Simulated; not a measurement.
Here is a calculation.

The input input.yaml:

```yaml
crystal:
  lattice:
    - [3.807, 0.0, 0.0]
    - [0.0, 3.807, 0.0]
    - [0.0, 0.0, 3.807]
  atoms:
    - { symbol: Cu, position: [0.0, 0.0, 0.5] }
    - { symbol: Cu, position: [0.0, 0.5, 0.0] }
    - { symbol: Cu, position: [0.5, 0.0, 0.0] }
    - { symbol: "N", position: [0.0, 0.0, 0.0] }
hamiltonian:
  xc: pbesol
  pseudopotentials: { kind: paw }
kpoints:
  mp_grid: { grid: [7, 7, 7] }
scf:
  occupations: { method: fixed }
output:
  eigenvalues: true
dielectric:
  method: response
```

Potentials or basis: built-in PAW.

The run is started by

```console
$ dft run input.yaml --threads 2 --pin off --max-ram 5632MiB --backend cpu --events-out ev --progress --plain --runs-dir out
```

Problem. Estimate the electronic dielectric tensor (diagonal).

Solution. 14.36.

Problem. Estimate the Born charges (mean of the diagonal).

Solution. Cu +0.47; N -1.42 e.

Problem. What does it give for the band gap on the k mesh?

Solution. 0.94 eV, indirect (least direct gap 1.32 eV).

Electronic dielectric tensor:
```
14.36  0.00  0.00
 0.00 14.36  0.00
 0.00  0.00 14.36
```

Caveat: odd divisions of the mesh miss points on the zone boundary, where band edges often lie, so the gap on the mesh can be too wide. Expect the measured gap to be larger: semilocal functionals such as PBEsol lack the derivative discontinuity.

Timing: the run behind this (4 atoms in its input) took 56 s of wall time on 2 threads of Intel Xeon at 2.5 GHz (Skylake/Cascade Lake), with a peak memory of 0.65 GiB. The host was shared with other jobs. The program was a development build.
